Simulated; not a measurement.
# CsAu: strain energy, fitted

CsAu, Pm-3m, a = 4.373 Å. The structure is a COD entry; whether it is the stable form wasn't checked. The program: PBE, PAW, 420 eV, Γ-centred 6×6×6 mesh on 2 atoms, Gaussian smearing 0.02 eV; no spin polarisation. Series: uniaxial strain along a, with b, c and atoms relaxed; x is the strain in per cent. y is the free energy over the unstrained cell, V0 = 41.809 Å³/atom.

```tsv
x (%)	y (meV/atom)
-3.0	1.93
-2.0	0.85
-1.0	?
0.0	0.00
1.0	0.21
2.0	0.83
3.0	1.88
```

Q: Fit y = c2 x² + c3 x³ to the other rows, turn c2 into a modulus, and predict the missing energy.

A: Least squares on the rows shown. y = 0.2114 x² − 0.0009524 x³. In eV per unit strain² c2 is 2.114; this is Young's modulus along the axis (E = ½ Y V0 ε²): 2 × 2.114 × 160.2 / (41.809) = 16.2 GPa. Energies this small carry numerical noise of a few hundredths of a meV. At x = -1.0 the fit asked for gives 0.21 meV/atom. The run gave 0.21 meV/atom, the same to the digits shown.

Spin–orbit coupling is left out, which can shift energies with elements as heavy as these.

Run times: 14 of the runs behind this (inputs of 2 atoms) took 2 to 9.2 s of wall time each (median 8.8 s), on one thread (processor not recorded). Of these: PBE single point, 2 s; PBE cell relaxation (6 runs), 8.5 to 8.9 s each. This isn't a like-for-like benchmark. The program was a development build.
